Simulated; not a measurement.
Input of a run:

File input.yaml:

```yaml
crystal:
  lattice:
    - [3.94691, 0.0, 0.0]
    - [0.0, 3.94691, 0.0]
    - [0.0, 0.0, 3.94691]
  atoms:
    - { symbol: Pd, position: [0.0, 0.0, 0.0] }
    - { symbol: Al, position: [0.5, 0.5, 0.0] }
    - { symbol: Al, position: [0.5, 0.0, 0.5] }
    - { symbol: Al, position: [0.0, 0.5, 0.5] }
kpoints:
  mp_grid: { grid: [7, 7, 7] }
scf:
  occupations: { method: fermi_dirac, width: 0.05 }
hamiltonian:
  xc: pbesol
  pseudopotentials: { kind: all_electron, lapw: { basis_error: 0.002 } }
output:
  forces: true
  stress: true
relax:
  f_tol: 0.005
  max_steps: 60
  cell: { p_target: 5 }
```

Potentials or basis: all-electron LAPW, scalar-relativistic.

Command:

```bash
$ dft run input.yaml --threads 2 --pin off --max-ram 8192MiB --backend cpu --events-out ev --progress --plain --runs-dir out
```

Task: Estimate the relaxed cell.

Result: a = 3.874 Å, b = 3.874 Å, c = 3.874 Å, α = 90.00°, β = 90.00°, γ = 90.00°.

Task: Predict the relaxed volume.

Result: 14.54 Å³/atom.

The path:
| step | energy change (eV) | largest force (eV/Å) | volume (Å³) |
| --- | --- | --- | --- |
| 1 | 0.0000 | 0.0000 | 61.49 |
| 2 | 0.0915 | 0.0000 | 56.68 |
| 3 | 0.0247 | 0.0000 | 58.29 |
| 4 | 0.0287 | 0.0000 | 58.16 |
| 5 | 0.0287 | 0.0000 | 58.16 |

The PBEsol cell relaxation behind this (4 atoms in its input) took 15 s of wall time on 2 threads of Arm Neoverse V2, with a peak memory of 0.31 GiB. The host was shared with other jobs. The program was a development build.
